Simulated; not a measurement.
CaGaSnH: levels and charges under dearer methods

A database entry relaxed whole under r2SCAN at zero pressure (P3m1, No. 156):

```
Ca Ga Sn H
1.0
     4.35244    0.00000    0.00000
    -2.17622    3.76933    0.00000
     0.00000    0.00000    4.94331
Ca Ga Sn H
1 1 1 1
Direct
  0.33333 0.66667 0.00193
  0.00000 0.00000 0.61536
  0.66667 0.33333 0.45093
  0.00000 0.00000 0.95869
```

Its volume is 20.27 Å³ an atom, -2.0 % against the entry's 20.68, a cell as deposited in COD (2008).

Single points on this cell with plane-wave PAW DFT (r2SCAN 500 eV, hybrids 420 eV; fermi-dirac occupations of width 0.020 eV; no moments): r2SCAN on a 6×6×6 Γ-centred mesh; r2SCAN with spin-orbit coupling on a 6×6×6 Γ-centred mesh; HSE06 on a 6×6×4 Γ-centred mesh; PBE0 on a 6×6×4 Γ-centred mesh.

What does each level give for gap and charges?

The runs give:

| level | gap (eV), or kind | pressure (GPa) | Bader charge of Ca (e) | Bader charge of Ga (e) | Bader charge of Sn (e) | Bader charge of H (e) |
| --- | --- | --- | --- | --- | --- | --- |
| r2SCAN | 0.52 | 0.0 | +1.44 | -0.08 | -0.78 | -0.59 |
| r2SCAN with spin-orbit coupling | 0.37 | 0.0 | +1.44 | -0.08 | -0.78 | -0.59 |
| HSE06 | 0.75 | 0.4 | +1.45 | -0.03 | -0.83 | -0.59 |
| PBE0 | 1.32 | 0.3 | +1.46 | -0.03 | -0.83 | -0.59 |

Under r2SCAN the gap is 0.52 eV, over mesh and band path. HSE06 moves it by +0.23 eV and PBE0 by +0.80 eV; PBE0 keeps its exact exchange at long range, which widens the gap over HSE06's by 0.57 eV on their common mesh. Spin-orbit coupling moves the r2SCAN gap by -0.15 eV, which the hybrid values lack.

Caveats: the relaxation kept the start's symmetry; HSE06 is read on its mesh and at the zone's corners, PBE0 on its mesh alone; hybrid pressures are good to a few tenths of a GPa; pressure is positive in compression.

Cost: 5 timed runs behind this (inputs of 4 atoms) took 40 s to 3.1 min of wall time each (median 95 s), on 2 threads of Arm Neoverse V2. Launch command: `dft run input.yaml --threads 2 --pin off --max-ram 5632MiB --backend cpu --events-out ev --progress --plain --runs-dir out`. The hosts were shared with other jobs. The program was a development build.
